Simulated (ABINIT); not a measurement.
## FeO (Wuestite) in ABINIT: the effect of functional

Crystal: FeO (Wuestite).

```
Fe O
1.0
     0.00000    2.15540    2.15540
     2.15540    0.00000    2.15540
     2.15540    2.15540    0.00000
Fe O
1 1
Direct
  0.00000 0.00000 0.00000
  0.50000 0.50000 0.50000
```

Alike in all runs:

```yaml
Program: ABINIT 10.8.3 (patched build)
Task: band structure
Potentials_or_basis: JTH PAW PBE v2.0
Cutoff: 844 eV
k_mesh: 11 × 11 × 11
Occupations: fermi-dirac, width 0.05 eV
Spin: collinear spin, ferromagnetic start
Starting_moments: "[3.0, 0.0] μB"
```

One run gave: pressure -1.7 GPa. Which functional did it use?
A. PW91
B. revPBE
C. AM05
D. WC

A.

```csv
functional,pressure (GPa)
AM05,-9.1
revPBE,2.8
PW91,-1.7
WC,-8.7
```

Caveats: the PAW data sets were made with another functional, which shifts forces and pressure a little; a cell with one magnetic atom can't hold antiferromagnetic order, which such compounds often take.

Wall time of the runs with 2 atoms in the input: WC band structure, 2.5 min; revPBE band structure, 2.7 min; PW91 band structure, 2.7 min; AM05 band structure, 3.2 min. They ran on one thread of Arm Neoverse V2. This isn't a like-for-like benchmark. The hosts were shared, so the times are rough.
